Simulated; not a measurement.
Cr on a Mo site in MoS$_{2}$

The calculation used DFT PBE+D3(BJ), scalar-relativistic, plane waves, PAW. (420 eV cutoff, 2×2×2 k-mesh, shifted by half a step, Gaussian smearing of 0.01 eV, collinear spin)

Host crystal, relaxed:

```
CELL_PARAMETERS angstrom
3.14950 0.00000 0.00000
-1.57475 2.72755 0.00000
0.00000 0.00000 6.64571
ATOMIC_POSITIONS crystal
Mo 0.00000 0.00000 0.00000
S 0.33333 0.66667 0.23576
S 0.33333 0.66667 0.76424
```

Supercell of 36 atoms, rows in host cell vectors: 0 2 -1; 2 0 -1; -2 -2 -1. Atoms relax at the host's cell, keeping the symmetry that the supercell leaves at the site. The cell is small, so energies carry finite-size errors of tenths of an eV. The host's Kohn–Sham gap is 1.20 eV. Atoms are taken from and returned to the elements' standard states. Charged cells are corrected for image charges with the computed static dielectric tensor (mean 11.0) and aligned with the host's potential at far atoms (alignment terms reach 0.30 eV). No band-filling term is added, and the Fermi level counts from the host's valence band top.

Starting moments were lost in some runs.

Defect: Cr on a Mo site at (0.000, 0.000, 0.000) of the host cell.

(1) What is the formation energy of the neutral defect?

(2) Does the neutral defect carry a moment, and how do its surroundings relax?

(3) Charges +1, 0, -1 were computed. Which is stable where in the gap?

Answers

(1) 0.73 eV.

(2) It adds no moment. The nearest neighbours before are 6 S at 2.40 Å; after relaxation the atoms near the site are 6 S at 2.31 Å; the largest move is 0.09 Å.

(3) Among the charges computed the stable one is 0 at the valence band top and stays so across the gap. In charge +1, -1 the extra carrier would gain by moving to a band edge of the host, so it isn't bound in the gap. In charge +1, -1 the cell has partly filled bands: a level of the defect may be part filled, the carrier may sit in the host's bands, or levels may cross between the k points, so transitions that involve it are doubtful. Levels between neighbouring charges: (+1/0) -0.45 eV, (0/-1) 1.25 eV.

Wall times with 36 atoms in the input, where recorded: PBE+D3(BJ) single point, 5.1 s; PBE+D3(BJ) relaxation (3 runs), 58 to 68 s each. They ran on 4 threads of AMD EPYC 9R45 (Zen 5). Launch command: `dft run input.yaml --threads 4 --pin off --max-ram 10240MiB --backend cpu --events-out ev --progress --plain --runs-dir out`. This isn't a like-for-like benchmark. The machines were shared, and the program was a development build.
